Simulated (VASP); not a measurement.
# BP (F-43m) in VASP: notebook

The runs below take BP through single point, with r2SCAN.

Program: VASP 6.6.1. These are calculated values, not measurements. Logs are shortened: lines on timing, memory, paths and dates and some standing lists are left out, and cuts for length are marked.

## (1) The crystal as given

The structure is cubic, space group F-43m (No. 216). The conventional cell has a = 4.538 Å, b = 4.538 Å, c = 4.538 Å, α = 90.00°, β = 90.00°, γ = 90.00°. P (site symmetry -43m) has 4 B at 1.97 Å as nearest neighbours. B (site symmetry -43m) is surrounded by 4 P at 1.97 Å.

## (2) Single point, r2SCAN

File INCAR:

```
SYSTEM = BP
PREC = Accurate
ENCUT = 460
EDIFF = 1E-5
ISMEAR = 0
SIGMA = 0.05
LREAL = .FALSE.
LASPH = .TRUE.
NELM = 100
ALGO = Normal
ISIF = 2
LWAVE = .FALSE.
LCHARG = .FALSE.
METAGGA = R2SCAN
LMIXTAU = .TRUE.
ADDGRID = .FALSE.
```

File KPOINTS:

```
regular mesh
0
G
  5 5 5
  0 0 0
```

File POSCAR:

```
BP
1.0
    0.0000000000      2.2690000000      2.2690000000
    2.2690000000      0.0000000000      2.2690000000
    2.2690000000      2.2690000000      0.0000000000
P B
1 1
Direct
    0.7505190000      0.7644060000      0.7695830000
   -0.0083380000     -0.0190460000     -0.0237920000
```

Potentials or basis: VASP PAW PBE potentials, release 64 (P, B).

Launch:

```sh
cat potpaw_PBE.64/P/POTCAR potpaw_PBE.64/B/POTCAR > POTCAR
mpirun -np 1 vasp_std > vasp.out
```

OUTCAR:

```text
SYSTEM = BP
   PREC = Accurate
   ENCUT = 460
   EDIFF = 1E-5
   ISMEAR = 0
   LREAL = .FALSE.
   LASPH = .TRUE.
   NELM = 100
   ISIF = 2
   METAGGA = R2SCAN

 Found     63 irreducible k-points:

 Following reciprocal coordinates:
            Coordinates               Weight
  0.000000  0.000000  0.000000      1.000000
  0.200000  0.000000  0.000000      2.000000
  0.000000  0.200000  0.000000      2.000000
  0.000000  0.000000  0.200000      2.000000
  0.200000  0.200000  0.200000      2.000000
  0.400000  0.000000  0.000000      2.000000
   k-points           NKPTS =     63   k-points in BZ     NKDIM =     63   number of bands    NBANDS=      8
   number of dos      NEDOS =    301   number of ions     NIONS =      2
   total plane-waves  NPLWV =  13824
   dimension x,y,z NGX =    24 NGY =   24 NGZ =   24
   dimension x,y,z NGXF=    48 NGYF=   48 NGZF=   48
   ions per type =               1   1
   NGX,Y,Z   is equivalent  to a cutoff of  12.43, 12.43, 12.43 a.u.
   NGXF,Y,Z  is equivalent  to a cutoff of  24.87, 24.87, 24.87 a.u.
 SYSTEM =  BP
   PREC   = accura    normal or accurate (medium, high low for compatibility)
   ISTART =      0    job   : 0-new  1-cont  2-samecut
   ICHARG =      2    charge: 1-file 2-atom 10-const
   ISPIN  =      1    spin polarized calculation?
   LNONCOLLINEAR =      F non collinear calculations
   LSORBIT =      F    spin-orbit coupling
   LASPH  =      T    aspherical Exc in radial PAW
   ENCUT  =  460.0 eV  33.81 Ry    5.81 a.u.   5.61  5.61  5.61*2*pi/ulx,y,z
   NELM   =    100;   NELMIN=  2; NELMDL= -5     # of ELM steps
   EDIFF  = 0.1E-04   stopping-criterion for ELM
   LREAL  =      F    real-space projection
   EDIFFG = 0.1E-03   stopping-criterion for IOM
   NSW    =      0    number of steps for IOM
   IBRION =     -1    ionic relax: 0-MD 1-quasi-New 2-CG
   NFREE  =      0    steps in history (QN), initial steepest desc. (CG)
   ISIF   =      2    stress and relaxation
   ISYM   =      2    0-nonsym 1-usesym 2-fastsym
   POTIM  = 0.5000    time-step for ionic-motion
   TEBEG  =    0.0;   TEEND  =   0.0 temperature during run
   PSTRESS=    0.0 pullay stress
   NELECT =       8.0000    total number of electrons
   NUPDOWN=      -1.0000    fix difference up-down
   EMIN   =  10.00;   EMAX   =-10.00  energy-range for DOS
   EFERMI =   0.00;   METHOD = LEGACY
   ISMEAR =     0;   SIGMA  =   0.05  broadening in eV -4-tet -1-fermi 0-gaus
   EFERMI_NEDOS =   21; number of points for ismear=-14 and -15
   IALGO  =     38    algorithm
   IMIX   =      4    mixing-type and parameters
     AMIX     =   0.40;   BMIX     =  1.00
     AMIX_MAG =   1.60;   BMIX_MAG =  1.00
  volume/ion in A,a.u.               =      11.68        78.83
  Fermi-wavevector in a.u.,A,eV,Ry     =   1.145320  2.164342 17.847562  1.311759
  Thomas-Fermi vector in A             =   2.282009
   LORBIT       =      0    0 simple, 1 ext, 2 COOP (PROOUT), +10 PAW based schemes
   METAGGA = R2SCAN    functional components
   LHFCALC =     F    Hartree Fock is set to
   AEXX    =    0.0000 exact exchange contribution
   IVDW    =     0    specifies the selected vdW correction
   LEPSILON=     F    determine dielectric tensor
   LRPA    =     F    only Hartree local field effects (RPA)
 non-spin polarized calculation
 Gauss-broadening in eV      SIGMA  =   0.05
  energy-cutoff  :      460.00
  volume of cell :       23.36
 maximum number of plane-waves:       531
   NGX = 11   NGY = 11   NGZ = 11

 number of electron       8.0000000 magnetization

 Free energy of the ion-electron system (eV)
  ---------------------------------------------------
  ext. energy  EPLUGINS =         0.00000000
  ---------------------------------------------------
  free energy    TOTEN  =       -16.60965681 eV

  energy without entropy =      -16.60883609  energy(sigma->0) =      -16.60924645

 E-fermi :   8.4162     XC(G=0): -11.5020

 val. band max:        8.1964009551   @ k =   0.0000   0.0000   0.0000
 cond. band min:       8.4391124176   @ k =   0.0000   0.4000   0.4000
 fundamental gap:      0.2427114624
 Fermi energy:         8.4161624730

 k-point     1 :       0.0000    0.0000    0.0000
  band No.  band energies     occupation
      1      -8.9402      2.00000
      2       5.3693      2.00000
      3       8.1964      2.00000
      4       8.8567      0.00000
      5       9.9394      0.00000
      6      10.2696      0.00000
      7      12.5218      0.00000
      8      15.1837      0.00000

 k-point     2 :       0.2000    0.0000    0.0000
  band No.  band energies     occupation
      1      -8.2013      2.00000
      2       3.2916      2.00000
      3       5.5886      2.00000
      4       7.6232      2.00000
      5      10.9850      0.00000
      6      11.2064      0.00000
      7      13.7697      0.00000
      8      16.9480      0.00000

 k-point     3 :       0.0000    0.2000    0.0000
  band No.  band energies     occupation
      1      -8.2057      2.00000
      2       3.5496      2.00000
      3       5.3663      2.00000
      4       7.4799      2.00000
      5      10.8658      0.00000
      6      11.3913      0.00000
      7      13.6285      0.00000
      8      16.9503      0.00000

 k-point     4 :       0.0000    0.0000    0.2000
  band No.  band energies     occupation
      1      -8.2075      2.00000
      2       3.6415      2.00000
      3       5.3371      2.00000
      4       7.3576      2.00000
      5      10.9268      0.00000
      6      11.3752      0.00000
      7      13.5601      0.00000
      8      16.9561      0.00000

 k-point     5 :       0.2000    0.2000    0.2000
  band No.  band energies     occupation
      1      -8.1818      2.00000
      2       2.5327      2.00000
      3       6.7067      2.00000
      4       7.1369      2.00000
      5      12.0589      0.00000
      6      12.2233      0.00000
      7      12.6401      0.00000
      8      16.7639      0.00000

 k-point     6 :       0.4000    0.0000    0.0000
  band No.  band energies     occupation
      1      -6.2410      2.00000
      2      -1.0203      2.00000
      3       4.5962      2.00000
      4       6.8268      2.00000
      5      10.7888      0.00000
      6      11.1952      0.00000
      7      14.0269      0.00000
      8      18.0901      0.00000

 [... further k-points ...]

------------------------ aborting loop because EDIFF is reached ----------------------------------------

  FORCE on cell =-STRESS in cart. coord.  units (eV):
  Direction    XX          YY          ZZ          XY          YZ          ZX
  --------------------------------------------------------------------------------------
  -------------------------------------------------------------------------------------
  Total        0.6870533      0.9366202      1.0039344      1.4124305      1.7624283      1.4655014
  in kB       47.1159056     64.2304018     68.8465886     96.8599354    120.8616629    100.4993684
  external PRESSURE =      60.0642987 kB  Pullay stress =       0.0000000 kB

 VOLUME and BASIS-vectors are now :
 -----------------------------------------------------------------------------
  energy-cutoff  :      460.00
  volume of cell :       23.36
      direct lattice vectors                 reciprocal lattice vectors
     0.000000000  2.269000000  2.269000000    -0.220361393  0.220361393  0.220361393
     2.269000000  0.000000000  2.269000000     0.220361393 -0.220361393  0.220361393
     2.269000000  2.269000000  0.000000000     0.220361393  0.220361393 -0.220361393

 POSITION                                       TOTAL-FORCE (eV/Angst)
 -----------------------------------------------------------------------------------
      3.48062      3.44911      3.43736        -3.991344     -3.384995     -3.228133
      4.44080      4.46510      4.47587         3.991344      3.384995      3.228133
 -----------------------------------------------------------------------------------
    total drift:                                0.000241      0.000205      0.000181

  FREE ENERGIE OF THE ION-ELECTRON SYSTEM (eV)
  ---------------------------------------------------
  free  energy   TOTEN  =       -16.6096568127 eV

  energy  without entropy=      -16.6088360924  energy(sigma->0) =      -16.60924645
```

OSZICAR:

```text
N       E                     dE             d eps       ncg     rms          rms(c)
DAV:   1     0.257211699595E+01    0.25721E+01   -0.38754E+03  1024   0.830E+02
DAV:   2    -0.183258734093E+02   -0.20898E+02   -0.20185E+02  1552   0.107E+02
DAV:   3    -0.185387147179E+02   -0.21284E+00   -0.21273E+00  1200   0.142E+01
DAV:   4    -0.185392419170E+02   -0.52720E-03   -0.52720E-03  1664   0.695E-01
DAV:   5    -0.185392420368E+02   -0.11982E-06   -0.11972E-06  1208   0.965E-03    0.826E+00
DAV:   6    -0.165793054479E+02    0.19599E+01   -0.14898E+00  1552   0.846E+00    0.501E+00
DAV:   7    -0.164313582666E+02    0.14795E+00   -0.44059E-01  1160   0.483E+00    0.139E+00
DAV:   8    -0.164901045537E+02   -0.58746E-01   -0.22734E-01  1072   0.460E+00    0.571E-01
DAV:   9    -0.165675548126E+02   -0.77450E-01   -0.10835E-02  1552   0.102E+00    0.395E-01
DAV:  10    -0.165760650054E+02   -0.85102E-02   -0.93969E-04  1288   0.304E-01    0.342E-01
DAV:  11    -0.166086086818E+02   -0.32544E-01   -0.99213E-03  1024   0.113E+00    0.104E-01
DAV:  12    -0.166090842033E+02   -0.47552E-03   -0.27944E-03  1616   0.553E-01    0.934E-02
DAV:  13    -0.166089639680E+02    0.12024E-03   -0.26108E-05  1160   0.557E-02    0.112E-01
DAV:  14    -0.166095224319E+02   -0.55846E-03   -0.23625E-04  1128   0.165E-01    0.294E-02
DAV:  15    -0.166096478417E+02   -0.12541E-03   -0.45997E-05  1576   0.683E-02    0.122E-02
DAV:  16    -0.166096568127E+02   -0.89710E-05   -0.31351E-06   560   0.223E-02
   1 F= -.16609657E+02 E0= -.16609246E+02  d E =-.820720E-03
```

stdout:

```text
POSCAR found type information on POSCAR P B
 POSCAR found :  2 types and       2 ions
 scaLAPACK will be used
 -----------------------------------------------------------------------------
|                                                                             |
|                                                                             |
|     You enforced a specific xc type in the INCAR file but a different       |
|     I HOPE YOU KNOW WHAT YOU ARE DOING!                                     |
|                                                                             |
 -----------------------------------------------------------------------------

 LDA part: xc-table for (None), standard interpolation
 POSCAR, INCAR and KPOINTS ok, starting setup
 FFT: planning ... GRIDC
 FFT: planning ... GRID_SOFT
 FFT: planning ... GRID
 WAVECAR not read
 entering main loop
```

It took 18 s on 1 thread of Intel Xeon 6975P-C (Granite Rapids), shared host; peak memory 0.14 GiB.

The run converged, but some of its settings lie outside the range that counts as converged, so its numbers aren't taken as properties of the crystal.

What came out:

```yaml
Free_energy: -16.6097 eV
Pressure: 6.0 GPa
Largest_force: 6.149 eV/Å
Band_gap_on_the_k_mesh: none (metal or under the smearing width)
```

Caveat: the k mesh is coarse (spacing up to 0.48 Å⁻¹), so the values aren't converged; the PAW data sets were made with another functional, which shifts forces and pressure a little.

## (3) Single point, r2SCAN

Changes to INCAR since step 2:

```diff
@@ -3,3 +3,3 @@
 ENCUT = 460
-EDIFF = 1E-5
+EDIFF = 1E-6
 ISMEAR = 0
```

KPOINTS is that of step 2.

File POSCAR:

```
BP
1.0
    0.0000000000      2.2690000000      2.2690000000
    2.2690000000      0.0000000000      2.2690000000
    2.2690000000      2.2690000000      0.0000000000
P B
1 1
Direct
    0.7500000000      0.7500000000      0.7500000000
    0.0000000000      0.0000000000      0.0000000000
```

Potentials or basis: VASP PAW PBE potentials, release 64 (P, B).

Launch:

```sh
cat potpaw_PBE.64/P/POTCAR potpaw_PBE.64/B/POTCAR > POTCAR
mpirun -np 1 vasp_std > vasp.out
```

Wall time 6.1 s (1 thread of Intel Xeon 6975P-C (Granite Rapids), shared host); peak memory 0.12 GiB.

The run converged, but some of its settings lie outside the range that counts as converged, so its numbers aren't taken as properties of the crystal.

Results:

```yaml
Free_energy: -17.2578 eV
Pressure: -0.3 GPa
Band_gap_on_the_k_mesh: 1.44 eV, indirect (least direct gap 3.64 eV)
```

Caveat: the k mesh is coarse (spacing up to 0.48 Å⁻¹), so the values aren't converged; the PAW data sets were made with another functional, which shifts forces and pressure a little; an odd mesh through Γ misses points on the zone boundary, where band edges often lie.

## (4) Single point, r2SCAN

INCAR is that of step 3.

KPOINTS is that of step 3.

File POSCAR:

```
BP
1.0
    0.0000000000      2.2690000000      2.2690000000
    2.2690000000      0.0000000000      2.2690000000
    2.2690000000      2.2690000000      0.0000000000
P B
1 1
Direct
    0.7505190000      0.7644060000      0.7695830000
   -0.0083380000     -0.0190460000     -0.0237920000
```

Launch:

```sh
cat potpaw_PBE.64/P/POTCAR potpaw_PBE.64/B/POTCAR > POTCAR
mpirun -np 1 vasp_std > vasp.out
```

It took 18 s on 1 thread of Intel Xeon 6975P-C (Granite Rapids), shared host; peak memory 0.13 GiB.

The run converged, but some of its settings lie outside the range that counts as converged, so its numbers aren't taken as properties of the crystal.

What came out:

| Property | Result |
| --- | --- |
| Free energy | -16.6097 eV |
| Pressure | 6.0 GPa |
| Largest force | 6.149 eV/Å |
| Band gap on the k mesh | none (metal or under the smearing width) |

Caveat: the k mesh is coarse (spacing up to 0.48 Å⁻¹), so the values aren't converged; the PAW data sets were made with another functional, which shifts forces and pressure a little.

## (5) Single point, r2SCAN

Changes to INCAR since step 4:

```diff
@@ -3,3 +3,3 @@
 ENCUT = 460
-EDIFF = 1E-6
+EDIFF = 1E-7
 ISMEAR = 0
@@ -15,2 +15,2 @@
 LMIXTAU = .TRUE.
-ADDGRID = .FALSE.
+ADDGRID = .TRUE.
```

KPOINTS is that of step 4.

File POSCAR:

```
BP
1.0
    0.0000000000      2.2690000000      2.2690000000
    2.2690000000      0.0000000000      2.2690000000
    2.2690000000      2.2690000000      0.0000000000
P B
1 1
Direct
    0.7500000000      0.7500000000      0.7500000000
    0.0000000000      0.0000000000      0.0000000000
```

Launch:

```sh
cat potpaw_PBE.64/P/POTCAR potpaw_PBE.64/B/POTCAR > POTCAR
mpirun -np 1 vasp_std > vasp.out
```

It took 12 s on 1 thread of Intel Xeon 6975P-C (Granite Rapids), shared host; peak memory 0.17 GiB.

The run converged, but some of its settings lie outside the range that counts as converged, so its numbers aren't taken as properties of the crystal.

Results:

| Quantity | Value |
| --- | --- |
| Free energy | -17.2578 eV |
| Pressure | -0.3 GPa |
| Band gap on the k mesh | 1.44 eV, indirect (least direct gap 3.64 eV) |

Caveat: the k mesh is coarse (spacing up to 0.48 Å⁻¹), so the values aren't converged; the PAW data sets were made with another functional, which shifts forces and pressure a little; an odd mesh through Γ misses points on the zone boundary, where band edges often lie.
